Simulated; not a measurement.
What does this script print? It uses an electronic-structure code through its Python package.

The script, `srcuge.py`:
```python
"""Chain to YAML and back, for SrCuGe."""

from pathlib import Path

import dft as az

KMESH = (6, 6, 5)
WIDTH_EV = 0.05


def main() -> None:
    lattice = az.Lattice.of(
        (4.15406, 0.0, 0.0),
        (-2.07703, 3.59752, 0.0),
        (0.0, 0.0, 4.67023),
    )
    sites = [
        ("Sr", (2 / 3, 1 / 3, 0.0)),
        ("Cu", (0.0, 0.0, 0.5)),
        ("Ge", (1 / 3, 2 / 3, 0.5)),
    ]
    system = az.Crystal(lattice=lattice)
    for symbol, position in sites:
        system = system.atom(symbol, position)

    calc = (
        system.calculation()
        .functional(az.Functional.PBESOL)
        .kpoints(*KMESH)
        .occupations(az.OccupationsMethod.GAUSSIAN, width=WIDTH_EV)
        .basis(16 * az.Ha)
        .phonons("dfpt", mesh=2)
    )
    Path("written.yaml").write_text(calc.to_yaml())
    back = az.Calculation.from_yaml("written.yaml")
    print(back.to_python())
    print("same input:", back.to_yaml() == calc.to_yaml())


if __name__ == "__main__":
    main()
```

```console
$ python srcuge.py
(
    az.Lattice.of(((4.15406, 0.0, 0.0), (-2.07703, 3.59752, 0.0), (0.0, 0.0, 4.67023)))
    .atom("Sr", (0.6666666666666666, 0.3333333333333333, 0.0))
    .atom("Cu", (0.0, 0.0, 0.5))
    .atom("Ge", (0.3333333333333333, 0.6666666666666666, 0.5))
    .calculation()
    .basis(cutoff=435.382179935808)
    .kpoints(6, 6, 5)
    .functional("pbesol")
    .occupations(method="gaussian", width=0.05)
    .phonons(method="dfpt", mesh=(2, 2, 2))
)

same input: True
```

`written.yaml`, as written:
```yaml
crystal:
  lattice:
    - [4.15406, 0.0, 0.0]
    - [-2.07703, 3.59752, 0.0]
    - [0.0, 0.0, 4.67023]
  atoms:
    - { symbol: Sr, position: [0.6666666666666666, 0.3333333333333333, 0.0] }
    - { symbol: Cu, position: [0.0, 0.0, 0.5] }
    - { symbol: Ge, position: [0.3333333333333333, 0.6666666666666666, 0.5] }
basis:
  ecutwfc: 435.382179935808
kpoints:
  mp_grid:
    grid: [6, 6, 5]
hamiltonian:
  xc: pbesol
scf:
  occupations:
    method: gaussian
    width: 0.05
phonons:
  method: dfpt
  qmesh: [2, 2, 2]
```

The input is only written out: it wasn't run, and its settings aren't tested. The structure comes from a database and needn't be a stable phase.

Cost: the run behind this (3 atoms in its input) took 0.3 s (wall time) on one thread of Arm Neoverse V2. The host was shared with other jobs. The program was a development build.
